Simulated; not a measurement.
## Field gradients at the nuclei in Ca2BN2Cl

The cell is a structure deposited in the COD, its atoms then relaxed with PBE in this cell.

Space group Pnma (No. 62); a = 11.6576, b = 3.8910, c = 8.9650 Å.

| site | Wyckoff | site symmetry | x | y | z |
| --- | --- | --- | --- | --- | --- |
| Ca1 | 4c | .m. | 0.6704 | 0.2500 | 0.4500 |
| Ca5 | 4c | .m. | 0.0897 | 0.2500 | 0.6089 |
| B | 4c | .m. | 0.3346 | 0.2500 | 0.8183 |
| N13 | 4c | .m. | 0.2865 | 0.2500 | 0.6829 |
| N17 | 4c | .m. | 0.8780 | 0.2500 | 0.5419 |
| Cl | 4c | .m. | 0.4394 | 0.2500 | 0.3473 |

One atom of each set is listed.

The numbers come from a DFT calculation (PBE, plane waves and PAW, scalar-relativistic, 420 eV cutoff, Γ-centred 3×7×3 k-points, Fermi–Dirac smearing 0.02 eV).

V_zz is the principal component of the electric field gradient with the largest magnitude, η = (V_xx − V_yy)/V_zz and C_Q = eQV_zz/h. ν_Q = 3|C_Q|/[2I(2I − 1)].

⁴³Ca: I = 7/2, Q = -40.80 mb; ¹⁰B: I = 3, Q = 84.59 mb; N-14: I = 1, Q = 20.44 mb; Cl-35: I = 3/2, Q = -81.12 mb. Q values from Pyykkö, Mol. Phys. 116, 1328 (2018).

Task: What field gradients does the calculation give at each kind of site?

Result: 

| site | atoms | first shell | C_Q (MHz) | η | ν_Q (MHz) |
| --- | --- | --- | --- | --- | --- |
| Ca1 | 4 | 3 N at 2.34–2.56 Å, 3 Cl at 2.85–2.95 Å; also 1 B at 2.82 Å | 3.37 | 0.42 | 0.240 |
| Ca5 | 4 | 4 N at 2.39–2.54 Å, 2 Cl at 2.91 Å | -3.18 | 0.76 | 0.227 |
| B | 4 | 2 N at 1.34–1.35 Å, angle 177°; also 4 Ca at 2.82–3.09 Å | -6.98 | 0.03 | 0.698 |
| N13 | 4 | 1 B at 1.34 Å; also 3 Ca at 2.34–2.39 Å | 0.451 | 0.23 | 0.677 |
| N17 | 4 | 1 B at 1.35 Å; also 4 Ca at 2.40–2.56 Å | 0.290 | 0.27 | 0.436 |
| Cl | 4 | 5 Ca at 2.85–2.95 Å | 3.32 | 0.61 | 1.66 |

At B V_zz points along the line of its two bonds (within 1°).

The run behind this (24 atoms in its input) took 3.2 min on one thread of Arm Neoverse V1, with a peak memory of 0.95 GiB. Command: `dft run input.yaml --threads 1 --pin off --max-ram 3072MiB --backend cpu --events-out ev --progress --plain --runs-dir out`. The host was shared, and the program was a development build.
